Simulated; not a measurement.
# TaN: other elements on the same sites, part 2 of 2

Aim: put other elements on the sites of TaN (Ta → Nb; Ta → V), relax each crystal within the symmetry of the start, and see how size, gap and stability follow.

DFT PBEsol, scalar-relativistic, plane waves, PAW. Earlier steps stand in the parts before.

### Step 7. Quick check of gap, pressure and forces (VN)

Input file input.yaml:

```yaml
crystal:
  lattice:
    - [0.0, 2.0849831576, 2.0849831576]
    - [2.0849831576, 0.0, 2.0849831576]
    - [2.0849831576, 2.0849831576, 0.0]
  atoms:
    - { symbol: V, position: [0.5, 0.5, 0.5], spin: 2.0 }
    - { symbol: "N", position: [0.0, 0.0, 0.0] }
basis:
  ecutwfc: 420
kpoints:
  mp_grid: { grid: [8, 8, 8] }
hamiltonian:
  xc: pbesol
scf:
  occupations: { method: gaussian, width: 0.1 }
  lower_state_search: "off"
output:
  forces: true
  stress: true
  eigenvalues: true
  populations: true
magnetization:
  spin_polarized: true
```

The run is started by

```sh
$ dft run input.yaml --threads 1 --pin off --max-ram 2560MiB --backend cpu --events-out ev --progress --plain --runs-dir out
```

Output (excerpt; [...] marks lines left out):

```text
[...]
SCF converged after 21 iterations
Magnetization: 0.1124 μB (9.0562 up, 8.9438 down)
Absolute magnetization: 0.1124 μB (∫|ρ↑−ρ↓|, with the PAW one-centre terms)
Spin contamination: 0.0001 ħ² per cell (⟨S²⟩ above its minimum at these occupations)
Per-site moments (μB) at R_I (Å): [(0.08763688632004071, 0.86005555251), (0.0029073572738706715, 0.86005555251)]
Free energy (F): -3266.010801 eV
[...]
E sigma→0 (E₀):  -3266.004932 eV
Entropy (-TS):   -0.011737 eV (-5.869 meV/atom)
Fermi energy:    17.621027 eV
[...]
--- Forces (eV/Å), atoms counted from 1 ---
  atom   1  V      0.00000000    -0.00000000    -0.00000000
  atom   2  N     -0.00000000     0.00000000     0.00000000
[...]
--- Stress (GPa, compression-positive) ---
      -20.765495       0.000000       0.000000
        0.000000     -20.765495       0.000000
       -0.000000       0.000000     -20.765495
  P = ⅓ Tr σ = -20.7655 GPa (-207.655 kbar)
--- Band table (eV; the first three rows and the last of 58) ---
  k-point 0 ↑: bands = ["-47.6146", "-21.3724", "-21.3724", "-21.3724", "-0.0745", "15.4503", "15.4503", "15.4503", "16.0708", "16.0708", "16.0708", "17.0849", "17.0849", "23.0866"]
[...]
--- Löwdin populations: 2 sites ---
  site symbol       q [e]    m [muB]
     0      V     12.1224     0.1099
     1      N      5.7956     0.0021
  spilling = 0.004559 (of n_electrons = 18.000000)
```

Run time: 2.8 s. Hardware: 1 thread of Intel Xeon Platinum 8375C at 2.90GHz (Ice Lake), shared host; peak memory 0.32 GiB.

Site by site:

```tsv
atom	moment in the atom's sphere (μB)	Löwdin electrons
V1	0.09	12.12
N2	0.00	5.80
```

From the probe: pressure -20.8 GPa, largest force 0.00 eV/Å, gap on this mesh none (metal). Stress or forces are large, so a loose relaxation on a coarse mesh comes first.

### Step 8. A loose first relaxation (VN)

Input file input.yaml:

```yaml
crystal:
  lattice:
    - [0.0, 2.0849831576, 2.0849831576]
    - [2.0849831576, 0.0, 2.0849831576]
    - [2.0849831576, 2.0849831576, 0.0]
  atoms:
    - { symbol: V, position: [0.5, 0.5, 0.5], spin: 0.18 }
    - { symbol: "N", position: [0.0, 0.0, 0.0], spin: 0.01 }
basis:
  ecutwfc: 420
kpoints:
  mp_grid: { grid: [8, 8, 8] }
hamiltonian:
  xc: pbesol
scf:
  occupations: { method: gaussian, width: 0.1 }
output:
  forces: true
  stress: true
  eigenvalues: true
  populations: true
magnetization:
  spin_polarized: true
relax:
  adjacent_minimum: "off"
  f_tol: 0.05
  max_steps: 60
  cell: { stress_tol: 0.5 }
```

The run is started by

```sh
$ dft run input.yaml --threads 1 --pin off --max-ram 2560MiB --backend cpu --events-out ev --progress --plain --runs-dir out
```

Output:

```text
Warning: RAYON_NUM_THREADS=1 ignored (pool sized by the plan → 1); use --threads N
[... 2 set-up lines as earlier in the session ...]
Pseudopotential: V, paw, valence charge 13, recommended cutoff 420 eV (normal), V.paw
[... 4 set-up lines as earlier in the session ...]
Crystal: 2 atoms, lattice volume = 18.127 Å³
Basis set: ecut = 420 eV, 339 PW (Γ), exchange–correlation on 40×40×40 points (8 copies of the dense FFT grid, shifted against one another)
Bands: 14, of which v1, the nominal top of the filled ones, is band 9 counted from 1 (8 counted from 0)
[... 1 set-up line as earlier in the session ...]
Space group: Fm-3m (ITA 225), of the structure as read, at distance tolerance 2.6e-5 Å
Magnetic group: BNS 225.116 (UNI 1618), of the structure as read, at distance tolerance 2.6e-5 Å
k-points: 29 of 512
Non-local potential: V, projectors of the file, l = 0: 3, l = 1: 2, l = 2: 3, l = 3: 1
[... 2 set-up lines as earlier in the session ...]
PAW frozen core: V, regenerated for the run's functional, and the local potential with it (the file was generated under x = pbe(κ = 0.804, μ = 0.2195149727645171), c = pbe(β = 0.06672455060314922))
[... 1 set-up line as earlier in the session ...]
PAW one-centre angular grid: V, 590 points (default); XC on 64 Gauss nodes
[... 1 set-up line as earlier in the session ...]
Initial density: superposition of atomic densities (chi_scale 0.1, normalization cell, long waves kept (reshape's long-wave potential 0.00 eV rms))
Starting moments: Σ|m| = 0.19 μB on 2 of 2 sites
[... 2 set-up lines as earlier in the session ...]
iter 1 solved again at ethr=3.37e-4 eV; its pass at ethr=3.10e-3 eV (dr2=6.07e-2 eV) is discarded
SCF iter   1: F=—  HF=-3262.075796 eV  |F-HF|=—  |Δ(HF+E_count)|=         —  Δρ=1.66e-2 (↑1.66e-2 ↓1.61e-2)  dr2=6.07e-2  dr2_m=3.05e-4  M=0.162 μB ∫|m|=0.162 μB  β_m=0.30  ethr=3.37e-4  ⟨swp⟩=1.0  Hψ=4998  notcnv=0
Mixer restart at iter 1: flushing history
preconditioner: auto → none  [metal: Δε(μ)=0.031 eV  Ē_g=10.538 eV  σ=0.100 eV  W_gap=0.17  n_scr=8 (ndim 8)  ℏωp=27.6 eV  f_vac=0.000  D(μ)=2.02/eV (n_scr^D=26)  sad-step TF]
SCF iter   2: F=—  HF=-3262.978799 eV  |F-HF|=—  |Δ(HF+E_count)|=         —  Δρ=2.97e-2 (↑2.97e-2 ↓1.91e-2)  dr2=4.26e-1  dr2_m=1.09e-2  M=0.048 μB ∫|m|=0.048 μB  β_m=1.00  ethr=3.37e-4  ⟨swp⟩=2.0  Hψ=1013  notcnv=0
Mixer restart at iter 2: flushing history
SCF iter   3: F=—  HF=-3266.217308 eV  |F-HF|=—  |Δ(HF+E_count)|=    3.24e0  Δρ=6.11e-2 (↑6.11e-2 ↓4.52e-2)  dr2=1.94e0  dr2_m=1.73e-2  M=0.185 μB ∫|m|=0.185 μB  β_m=0.30  ethr=2.78e-4  ⟨swp⟩=3.6  Hψ=2169  notcnv=0
SCF iter   4: F=—  HF=-3266.002107 eV  |F-HF|=—  |Δ(HF+E_count)|=   2.15e-1  Δρ=6.39e-3 (↑6.39e-3 ↓5.62e-3)  dr2=2.77e-2  dr2_m=4.81e-5  M=0.099 μB ∫|m|=0.099 μB  β_m=0.32  ethr=2.78e-4  ⟨swp⟩=2.9  Hψ=2097  notcnv=0  defer=14
SCF iter   5: F=—  HF=-3266.006323 eV  |F-HF|=—  |Δ(HF+E_count)|=   4.22e-3  Δρ=1.81e-3 (↑1.81e-3 ↓1.73e-3)  dr2=1.82e-3  dr2_m=5.04e-6  M=0.096 μB ∫|m|=0.096 μB  β_m=0.53  ethr=1.54e-4  ⟨swp⟩=2.2  Hψ=1431  notcnv=0  defer=16
SCF iter   6: F=—  HF=-3266.010609 eV  |F-HF|=—  |Δ(HF+E_count)|=   4.29e-3  Δρ=3.46e-4 (↑3.26e-4 ↓3.46e-4)  dr2=4.11e-5  dr2_m=3.43e-6  M=0.101 μB ∫|m|=0.101 μB  β_m=0.59  ethr=1.01e-5  ⟨swp⟩=1.9  Hψ=944  notcnv=0  defer=17
SCF iter   7: F=—  HF=-3266.010799 eV  |F-HF|=—  |Δ(HF+E_count)|=   1.90e-4  Δρ=2.65e-4 (↑2.65e-4 ↓2.00e-4)  dr2=1.58e-6  dr2_m=8.51e-6  M=0.104 μB ∫|m|=0.104 μB  β_m=0.80  ethr=2.28e-7  ⟨swp⟩=2.1  Hψ=1333  notcnv=0  defer=17
SCF iter   8: F=—  HF=-3266.010801 eV  |F-HF|=—  |Δ(HF+E_count)|=   1.49e-6  Δρ=2.15e-4 (↑2.15e-4 ↓1.99e-4)  dr2=1.26e-6  dr2_m=6.82e-6  M=0.106 μB ∫|m|=0.106 μB  β_m=0.90  ethr=8.78e-9  ⟨swp⟩=2.9  Hψ=1361  notcnv=0  defer=17
SCF iter   9: F=—  HF=-3266.010801 eV  |F-HF|=—  |Δ(HF+E_count)|=   1.75e-7  Δρ=1.76e-4 (↑1.76e-4 ↓1.18e-4)  dr2=1.00e-6  dr2_m=3.52e-6  M=0.108 μB ∫|m|=0.108 μB  β_m=0.76  ethr=7.00e-9  ⟨swp⟩=2.5  Hψ=1232  notcnv=0  defer=17
SCF iter  10: F=—  HF=-3266.010801 eV  |F-HF|=—  |Δ(HF+E_count)|=   1.58e-7  Δρ=2.07e-5 (↑2.07e-5 ↓9.35e-6)  dr2=3.98e-8  dr2_m=3.33e-8  M=0.112 μB ∫|m|=0.112 μB  β_m=0.88  ethr=5.57e-9  ⟨swp⟩=2.4  Hψ=1320  notcnv=0  defer=17
SCF iter  11: F=—  HF=-3266.010801 eV  |F-HF|=—  |Δ(HF+E_count)|=   7.33e-8  Δρ=3.22e-6 (↑3.22e-6 ↓1.35e-6)  dr2=3.52e-9  dr2_m=2.79e-10  M=0.112 μB ∫|m|=0.112 μB  β_m=0.94  ethr=2.21e-10  ⟨swp⟩=1.8  Hψ=1096  notcnv=0  defer=17
SCF iter  12: F=—  HF=-3266.010801 eV  |F-HF|=—  |Δ(HF+E_count)|=   2.90e-9  Δρ=6.59e-7 (↑5.56e-7 ↓6.59e-7)  dr2=1.04e-11  dr2_m=5.94e-11  M=0.112 μB ∫|m|=0.112 μB  β_m=0.97  ethr=1.95e-11  ⟨swp⟩=2.5  Hψ=1247  notcnv=0  defer=17
SCF iter  13: F=-3266.010801 eV  HF=-3266.010801 eV  |F-HF|=9.09e-13  |Δ(HF+E_count)|=  4.55e-12  Δρ=8.50e-8 (↑8.50e-8 ↓3.57e-8)  dr2=1.47e-12  dr2_m=3.93e-13  M=0.112 μB ∫|m|=0.112 μB  ethr=1.00e-12  ⟨swp⟩=2.4  Hψ=2219  notcnv=0
SCF 1 converged in 13 iterations: F = -3266.010801 eV  dr2 = 1.47e-12
relax step   1: F+E_penalty+E_count = -3266.01080098 eV  Δ(F+E_penalty+E_count) = +0.000e0 eV  max|allowed force component| = 4.096e-29 eV/Å  Δτ_max = 0.0000 Å  P = -20.766 GPa  Ω = 18.127 Å³  (13 SCF iters, dr2 threshold 1.00e-7 eV, accepted)
[... 20 lines left out ...]
relax step   2: F+E_penalty+E_count = -3266.09090134 eV  Δ(F+E_penalty+E_count) = -8.010e-2 eV  max|allowed force component| = 1.551e-28 eV/Å  Δτ_max = 0.0000 Å  P = -6.533 GPa  Ω = 17.245 Å³  energy of the carried Pulay correction = +3.179e-3 eV  (11 SCF iters, dr2 threshold 2.00e-7 eV, accepted)
[... 25 lines left out ...]
relax step   3: F+E_penalty+E_count = -3266.09918060 eV  Δ(F+E_penalty+E_count) = -8.279e-3 eV  max|allowed force component| = 1.474e-28 eV/Å  Δτ_max = 0.0000 Å  P = +0.829 GPa  Ω = 16.869 Å³  energy of the carried Pulay correction = +4.585e-3 eV  (17 SCF iters, dr2 threshold 2.00e-7 eV, accepted)
[... 12 lines left out ...]
relax step   4: F+E_penalty+E_count = -3266.09913323 eV  Δ(F+E_penalty+E_count) = +4.737e-5 eV  max|allowed force component| = 1.483e-28 eV/Å  Δτ_max = 0.0000 Å  P = +0.002 GPa  Ω = 16.909 Å³  energy of the carried Pulay correction = +4.434e-3 eV  (7 SCF iters, dr2 threshold 2.00e-7 eV, accepted)
[... 12 lines left out ...]
relax step   5: F+E_penalty+E_count = -3266.09589961 eV  Δ(F+E_penalty+E_count) = +3.234e-3 eV  max|allowed force component| = 1.325e-28 eV/Å  Δτ_max = 0.0000 Å  P = -0.294 GPa  Ω = 16.909 Å³  stress off target by 2.94e-1 GPa  SCF on the basis re-selected at this cell (its energy is not comparable with the rows above)  (7 SCF iters)
basis re-selected at this cell: Δ(F+E_penalty+E_count) = +3.234e-3 eV, ΔP = -0.296 GPa vs the last step (what re-selecting the basis moved, of the pressure what is left beyond the Pulay correction that the steps carried, after the strain that the cell walked since its last selection, with what the two solves' SCF thresholds leave and, on support functions, any second-order correction that the steps lacked; it is no measure of the basis error at this ecutwfc). This SCF's stress stands 2.94e-1 GPa from its target on what of the cell is left free (relax.cell.stress_tol is 5.00e-1 GPa) and its largest allowed force component is 1.33e-28 eV/Å (relax.f_tol is 5.00e-2 eV/Å): within both
SCF converged after 7 iterations
Magnetization: 0.0004 μB (9.0002 up, 8.9998 down)
Absolute magnetization: 0.0004 μB (∫|ρ↑−ρ↓|, with the PAW one-centre terms)
Spin contamination: 0.0000 ħ² per cell (⟨S²⟩ above its minimum at these occupations)
Per-site moments (μB) at R_I (Å): [(0.0002901843215677506, 0.8403342109496303), (1.7370923675847348e-5, 0.8403342109496303)]
Free energy (F): -3266.095900 eV
Harris-Foulkes:  -3266.095900 eV  (|F-HF|=9.79e-10)
Internal energy: -3266.083584 eV  (E = F + TS)
E sigma→0 (E₀):  -3266.089742 eV
Entropy (-TS):   -0.012316 eV (-6.158 meV/atom)
Fermi energy:    19.151577 eV
--- Per-component energies (eV) ---
  E_band       = -92.115791
  E_kinetic    = 470.851696
  E_local      = -927.838892  (includes V_loc(G=0)·N_el)
  E_nonlocal   = 0.197530
  E_hartree    = 411.824594
  E_xc         = -190.739983
  E_vxc        = -243.247412  (∫ρ·V_xc dr)
  E_paw        = -1208.438602  (= ΣΔE_a)
  E_vpaw       = -215.729044  (= ΣTr[D̂ρ^β])
  E_aug_tail   = 0.000364  (compensation charges beyond the density's cutoff)
  E_ewald      = -1822.118070
  E_core_change = 0.177778  (= ΣΔE_core)
  E_smearing   = -0.012316  (= −TS)
  E_closure    = -0.000000  (closes the sum)
  Σ components = -3266.095900   (vs F -3266.095900, Δ=0.00e0)
--- Forces (eV/Å), atoms counted from 1 ---
  atom   1  V     -0.00000000     0.00000000     0.00000000
  atom   2  N      0.00000000    -0.00000000     0.00000000
  max |Σ_I F_I| component: 2.40e-28 eV/Å
--- Stress (GPa, compression-positive) ---
       -0.293995      -0.000000      -0.000000
       -0.000000      -0.293995      -0.000000
       -0.000000      -0.000000      -0.293995
  P = ⅓ Tr σ = -0.2940 GPa (-2.940 kbar)
--- Band table (eV; the first three rows and the last of 58) ---
  k-point 0 ↑: bands = ["-46.0565", "-19.7776", "-19.7776", "-19.7776", "0.8951", "16.8151", "16.8151", "16.8151", "17.4647", "17.4647", "17.4647", "18.5835", "18.5835", "25.4069"]
  k-point 1 ↑: bands = ["-46.0436", "-19.8647", "-19.7852", "-19.7852", "1.2292", "15.1273", "15.4845", "15.4845", "17.8445", "17.8445", "18.3293", "20.0362", "20.0362", "26.1491"]
  k-point 2 ↑: bands = ["-46.0125", "-20.0706", "-19.8037", "-19.8037", "2.1224", "12.7880", "14.0220", "14.0220", "18.5641", "18.5641", "19.1084", "22.0834", "22.0834", "27.1471"]
  k-point 28 ↓: bands = ["-45.9388", "-20.1167", "-20.1167", "-19.9794", "3.2464", "12.6644", "12.6644", "12.9063", "19.2460", "19.2460", "20.4193", "21.4422", "22.1181", "31.5288"]
--- Relaxed structure (4 steps of the walk, 4 accepted, 1 SCFs on fresh bases) ---
  F+E_penalty+E_count = -3266.09589961 eV   max|allowed force component| = 1.325e-28 eV/Å   (the final SCF, on the basis selected at the relaxed cell)
  cell:  # Å, volume = 16.9089 Å³
    - [-1.3693812413780681e-34, 2.037173844726377, 2.037173844726377]
    - [2.037173844726377, -3.980759393162301e-34, 2.037173844726377]
    - [2.037173844726377, 2.037173844726377, -1.4649194594574822e-34]
  atoms:
    - { symbol: V, position: [0.5000000000000001, 0.5000000000000001, 0.5000000000000001] }
    - { symbol: N, position: [-6.735420920283326e-36, 5.773217931714367e-36, 5.773217931678486e-36] }
--- Löwdin populations: 2 sites ---
  site symbol       q [e]    m [muB]
     0      V     12.1534     0.0004
     1      N      5.7652     0.0000
  spilling = 0.004520 (of n_electrons = 18.000000)
```

It took 9.8 s on 1 thread of Intel Xeon Platinum 8375C at 2.90GHz (Ice Lake), shared host; peak memory 0.34 GiB.

The steps of the relaxation:

| step | E - E(step 1) (eV/cell) | largest force component (eV/Å) | pressure (GPa) | volume (Å³) |
| --- | --- | --- | --- | --- |
| 1 | 0.0000 | 0.0000 | -20.77 | 18.13 |
| 2 | -0.0801 | 0.0000 | -6.53 | 17.25 |
| 3 | -0.0884 | 0.0000 | 0.83 | 16.87 |
| 4 | -0.0883 | 0.0000 | 0.00 | 16.91 |
| 5 | -0.0851 | 0.0000 | -0.29 | 16.91 |

Step 1 is the start. Step 5 repeats the geometry before it on a plane-wave basis chosen anew for that cell, so its energy need not be comparable with the rows above.

Lengths and angles in the start's conventional setting:

|  | before | after | change |
| --- | --- | --- | --- |
| a (Å) | 4.170 | 4.074 | -2.3 % |
| b (Å) | 4.170 | 4.074 | -2.3 % |
| c (Å) | 4.170 | 4.074 | -2.3 % |
| volume (Å³/atom) | 9.06 | 8.45 | -6.7 % |
| shortest distance (Å) | 2.085 | 2.037 | -2.3 % |
| space group (0.01 Å) | Fm-3m | Fm-3m | same |

The run keeps the 48 symmetry operations of the start, so it could not have lowered the symmetry.

Per atom:

```tsv
atom	Löwdin electrons
V1	12.15
N2	5.77
```

### Step 9. The relaxation (VN)

Input file input.yaml:

```yaml
crystal:
  lattice:
    - [0.0, 2.0371738447, 2.0371738447]
    - [2.0371738447, 0.0, 2.0371738447]
    - [2.0371738447, 2.0371738447, 0.0]
  atoms:
    - { symbol: V, position: [0.5, 0.5, 0.5] }
    - { symbol: "N", position: [0.0, 0.0, 0.0] }
basis:
  ecutwfc: 420
kpoints:
  mp_grid: { grid: [18, 18, 18] }
hamiltonian:
  xc: pbesol
scf:
  occupations: { method: gaussian, width: 0.1 }
output:
  forces: true
  stress: true
  eigenvalues: true
relax:
  adjacent_minimum: "off"
  f_tol: 0.01
  max_steps: 60
  cell: { stress_tol: 0.1 }
```

The run is started by

```sh
$ dft run input.yaml --threads 1 --pin off --max-ram 2560MiB --backend cpu --events-out ev --progress --plain --runs-dir out
```

Output (excerpt; [...] marks lines left out):

```text
Warning: RAYON_NUM_THREADS=1 ignored (pool sized by the plan → 1); use --threads N
[...]
[... 4 set-up lines as earlier in the session ...]
[...]
Crystal: 2 atoms, lattice volume = 16.909 Å³
Basis set: ecut = 420 eV, 331 PW (Γ), exchange–correlation on 40×40×40 points (8 copies of the dense FFT grid, shifted against one another)
Bands: 13, of which v1, the nominal top of the filled ones, is band 9 counted from 1 (8 counted from 0)
[... 2 set-up lines as earlier in the session ...]
k-points: 195 of 5832
[...]
SCF iter   1: F=—  HF=-3266.107439 eV  |F-HF|=—  |Δ(HF+E_count)|=         —  Δρ=1.39e-2  dr2=2.82e-2  ethr=1.77e-3  ⟨swp⟩=4.4  Hψ=26926  notcnv=0
[...]
       -0.005699       0.000000      -0.000000
        0.000000      -0.005699       0.000000
       -0.000000       0.000000      -0.005699
  P = ⅓ Tr σ = -0.0057 GPa (-0.057 kbar)
--- Band table (eV; the first three rows and the last of 195) ---
  k-point 0: bands = ["-46.0365", "-19.7567", "-19.7567", "-19.7567", "0.9054", "16.8295", "16.8295", "16.8295", "17.4843", "17.4843", "17.4843", "18.6028", "18.6028", "25.4411", "33.0955", "39.2307", "39.2307"]
[...]
--- Relaxed structure (3 steps of the walk, 3 accepted, 1 SCFs on fresh bases) ---
  F+E_penalty+E_count = -3266.09909354 eV   max|allowed force component| = 8.493e-29 eV/Å   (the final SCF, on the basis selected at the relaxed cell)
  cell:  # Å, volume = 16.8906 Å³
    - [6.46475326673628e-34, 2.036439609519615, 2.036439609519615]
    - [2.036439609519615, 6.974290470025839e-34, 2.036439609519615]
    - [2.036439609519615, 2.036439609519615, -5.095372032895589e-35]
  atoms:
    - { symbol: V, position: [0.49999999999999994, 0.49999999999999994, 0.49999999999999994] }
    - { symbol: N, position: [-3.462132649296052e-38, 2.885110539311122e-38, 4.423836166206298e-38] }
```

Run time: 13 s. Hardware: 1 thread of Intel Xeon Platinum 8375C at 2.90GHz (Ice Lake), shared host; peak memory 0.41 GiB.

Step by step:

```csv
step,E - E(step 1) (eV/cell),largest force component (eV/Å),pressure (GPa),volume (Å³)
1,0.0000,0.0000,-0.38,16.91
2,-0.0001,0.0000,-0.13,16.90
3,-0.0001,0.0000,0.00,16.89
4,0.0000,0.0000,-0.01,16.89
```

Step 1 is the start. Step 4 repeats the geometry before it on a plane-wave basis chosen anew for that cell, so its energy need not be comparable with the rows above.

Lengths and angles in the start's conventional setting:

|  | before | after | change |
| --- | --- | --- | --- |
| a (Å) | 4.074 | 4.073 | 0.0 % |
| b (Å) | 4.074 | 4.073 | 0.0 % |
| c (Å) | 4.074 | 4.073 | 0.0 % |
| volume (Å³/atom) | 8.45 | 8.45 | -0.1 % |
| shortest distance (Å) | 2.037 | 2.036 | 0.0 % |
| space group (0.01 Å) | Fm-3m | Fm-3m | same |

Forces and stress were held to the start's 48 operations: a distortion of lower symmetry was not tested.

### Step 10. Side by side

```tsv
swap	formula	volume (Å³/atom)	a (Å)	b (Å)	c (Å)	gap (eV)	space group	ΔH_f (eV/atom)
none	TaN	10.47	3.094	3.094	3.094	metal	Fm-3m (225)	-1.043
Ta → Nb	NbN	10.50	3.097	3.097	3.097	metal	Fm-3m (225)	-1.161
Ta → V	VN	8.45	2.880	2.880	2.880	metal	Fm-3m (225)	-1.166
```

Lengths are those of the computed cell. ΔH_f is taken against the elements in their standard states, computed with the same functional; temperature and zero-point motion are left out.

### Step 11. Results

What follows sums up all 2 parts.

| quantity | value |
| --- | --- |
| Ta → Nb (NbN) | 10.50 Å³/atom, gap none (metal), ΔH_f -1.16 eV/atom |
| Ta → V (VN) | 8.45 Å³/atom, gap none (metal), ΔH_f -1.17 eV/atom |

What this shows: The volume per atom runs from -19.4 % (VN) to +0.3 % (NbN) against the relaxed parent. All of them are metals at this level. VN has the lowest formation energy in this structure (-1.17 eV/atom). A negative value alone does not show stability: other structures and competing compounds were not computed. Starting moments were lost in some runs. The runs treat Ta without spin-orbit coupling.
